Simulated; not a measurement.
**Calculated gradients around a point defect for ZrO2 with Ge replacing Zr**

Defect: Ge replacing Zr, neutral cell, 24 atoms; a supercell of ZrO2 (fluorite type, Fm-3m) built from an entry of the Crystallography Open Database (COD), with the ions relaxed around the defect (PBE).

Space group Fm-3m (No. 225); a = 10.1400 Å.

| site | Wyckoff | site symmetry | x | y | z |
| --- | --- | --- | --- | --- | --- |
| Ge | 4a | m-3m | 0.0000 | 0.0000 | 0.0000 |
| Zr2 | 24d | m.mm | 0.2500 | 0.2500 | 0.0000 |
| Zr8 | 4b | m-3m | 0.5000 | 0.5000 | 0.5000 |
| O9 | 32f | .3m | 0.1217 | 0.1217 | 0.1217 |
| O12 | 32f | .3m | 0.6259 | 0.3741 | 0.3741 |

One atom of each set is listed; the run and its k-mesh use a cell of 24 atoms with edges of 7.17, 7.17, 7.17 Å.

Method: Kohn–Sham DFT, PBE, plane waves and PAW, scalar-relativistic, 420 eV cutoff, Γ-centred 3×3×3 k-points, Fermi–Dirac smearing 0.01 eV.

C_Q = eQV_zz/h, which is 24.18 MHz for Q = 1 b and V_zz = 10²¹ V/m²; η = (V_xx − V_yy)/V_zz.

Moments used: Q(73Ge) = -196.0 mb; Q(17O) = -25.58 mb; Q(91Zr) = -176.0 mb.

(1) What gradients do the nuclei at and around the defect feel?

Answers

(1) The run is not spin-polarised.

```tsv
site	atoms alike	distance (Å)	to the next image (Å)	V_zz (10²¹ V/m²)	η	C_Q (MHz)
Ge	1	0.00	7.17	0.00	–	0
O9	8	2.14	5.56	4.34	0.00	-2.68
Zr2	6	3.59	3.59	-1.71	0.79	7.26
O12	8	4.20	4.20	1.25	0.00	-0.773
Zr8	1	5.07	5.07	0.00	–	0
```

In the pure host every site is cubic and has no gradient, so all of these come from the defect and its images.

The impurity has 8 O at 2.14 Å.

The defect repeats with the cell of 24 atoms, so it feels its images. Zr2, O12 and Zr8 lie about as near to a second image as to the first, so V_zz and η there (zeros too) aren't those beside a lone defect. The relaxation keeps the site symmetry m-3m of the start, so the impurity can't leave its site; a start off the site could end lower. This high-symmetry form of ZrO2 is unstable when cold, to shifts of the oxygen columns, towards the tetragonal form. The symmetry of the cell holds that distortion back, wholly or in part, and it would change the field gradients, the more the larger the distortion. Without spin–orbit coupling (the program notes it for Zr) the gradients can shift by some per cent, and by up to a factor of two, as the program warns.

Time and hardware: the run behind this (24 atoms in its input) took 45 s on one thread of Arm Neoverse V1. The command was `dft run input.yaml --threads 1 --pin off --max-ram 2560MiB --backend cpu --events-out ev --progress --plain --runs-dir out`. The machine was shared, so the time is rough. The program was a development build.
